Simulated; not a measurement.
## A series in volume scale on LaAs

Results calculated with an electronic-structure code, not measured. Periodic Kohn-Sham DFT of a crystal at fixed atoms, scaled to volume_scale times the given cell; pressure positive in compression, energy less spherical unpolarised free atoms, largest_vzz the field gradient of largest size among the nuclei.

The cell before it is scaled or strained (space group Fm-3m, No. 225):
```
LaAs
1.0
      0.0000     3.0625     3.0625
      3.0625     0.0000     3.0625
      3.0625     3.0625     0.0000
La As
1 1
Direct
  0.00000 0.00000 0.00000
  0.50000 0.50000 0.50000
```

Settings of every row: method all-electron LAPW; functional PBE; relativity scalar; k mesh 12x12x12; filling fermi-dirac; smearing width 0.05 eV; basis error target 1 meV/atom; nucleus gaussian.

Atom start moment: 0 on all atoms.

Limits: no spin-orbit coupling on heavy atoms.

| row | volume scale | V (Å³/atom) | pressure (GPa) | energy less free atoms (eV/atom) |
| --- | --- | --- | --- | --- |
| 1 | 0.9405 | 27.014 | 7.539 | -6.2647 |
| 2 | 0.98 | 28.148 | ? | ? |
| 3 | 1 | 28.723 | 2.377 | -6.3162 |
| 4 | 1.02 | 29.297 | 0.955 | -6.3222 |
| 5 | 1.06 | 30.446 | -1.498 | -6.3199 |

Question: what pressure and energy less free atoms should row 2 give?

Worked fit of pressure. Take u = (V_r/V)^(2/3) − 1 with V_r = 29.01 Å³ an atom, which is twice the finite (Eulerian) strain; such expansions in the strain, on which the Birch-Murnaghan equation of state is built, carry the rest volume and the bulk modulus. The shown rows have u = 0.04867, 0.00665, -0.00654, -0.0317. Least squares give pressure = 1.6482 + 107.841 × u + 271.07 × u² GPa; a straight line predicts inner rows, each left out in turn, worse (root mean square 0.28 against 0.00085 GPa). All shown rows lie on it to the printed digit. The pressure vanishes at u = -0.0159, or V = 29.72 Å³ an atom, and there the bulk modulus at fixed shape and fractions is B = −V dP/dV = (2/3)(1 + u) dP/du = 65.1 GPa. The withheld row has u = 0.02031, so the fit gives 1.6482 + 107.841 × (0.02031) + 271.07 × (0.02031)² = 3.950 GPa.

The calculation gave 3.946 GPa. The fit lies 0.004 GPa (0.044 % of the column's range) above it; its largest miss of a shown row is 0.000 GPa.

Worked fit of energy less free atoms. Take u = (V_r/V)^(2/3) − 1 with V_r = 29.01 Å³ an atom, which is twice the finite (Eulerian) strain; such expansions in the strain, on which the Birch-Murnaghan equation of state is built, carry the rest volume and the bulk modulus. The shown rows have u = 0.04867, 0.00665, -0.00654, -0.0317. Least squares give energy less free atoms = −6.31983 + 0.4483 × u + 14.067 × u² eV/atom; a straight line predicts inner rows, each left out in turn, worse (root mean square 0.014 against 7e-05 eV/atom). All shown rows lie on it to the printed digit. Its lowest point lies at u = -0.0159, or V = 29.72 Å³ an atom, and the curvature there gives the bulk modulus at fixed shape and fractions, B = (4/9)(1 + u)² E″(u)/V = 65.3 GPa. The withheld row has u = 0.02031, so the fit gives −6.31983 + 0.4483 × (0.02031) + 14.067 × (0.02031)² = -6.3049 eV/atom.

The calculation gave -6.305 eV/atom. The fit lies 0.0001 eV/atom (0.17 % of the column's range) above it, one unit of the last digit.

Time and hardware: 5 timed runs behind this (inputs of 2 atoms) took 8.4 to 9.5 s of wall time each (median 8.8 s), on one thread (processor not recorded). The program was a development build.
